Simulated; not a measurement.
BaH2, one structure, two calculations

Cell: a COD entry, ions relaxed with PBE at fixed cell.

Space group Pnma (No. 62); a = 6.7920, b = 4.1680, c = 7.8580 Å.

```csv
site,Wyckoff,site symmetry,x,y,z
Ba,4c,.m.,0.2606,0.2500,0.8882
H5,4c,.m.,0.0279,0.2500,0.1812
H9,4c,.m.,0.6459,0.2500,0.9282
```

One atom of each set is listed.

First run. Method: Kohn–Sham DFT, PBE, plane waves and PAW, scalar-relativistic, 420 eV cutoff, Γ-centred 4×7×4 k-points, Fermi–Dirac smearing 0.02 eV.

```csv
site,V_zz (10²¹ V/m²),η
Ba,5.16,0.81
H5,-0.026,0.38
H9,0.056,0.56
```

Second run. The same atoms and settings, except that spin–orbit coupling is included (fully relativistic PAW files).

Question: What does the second run give?

Answer: 

| site | V_zz | η | change of V_zz |
| --- | --- | --- | --- |
| Ba | 5.17 | 0.81 | +0.01 |
| H5 | -0.026 | 0.38 | 0.00 |
| H9 | 0.056 | 0.56 | 0.00 |

No V_zz moves by more than 0.02.

Cost: of two timed runs behind this (inputs of 12 atoms), the shorter took 1.9 min of wall time and the longer 5.2 min, on one thread of Arm Neoverse N1. The hosts were shared, so the times are rough. The program was a development build.
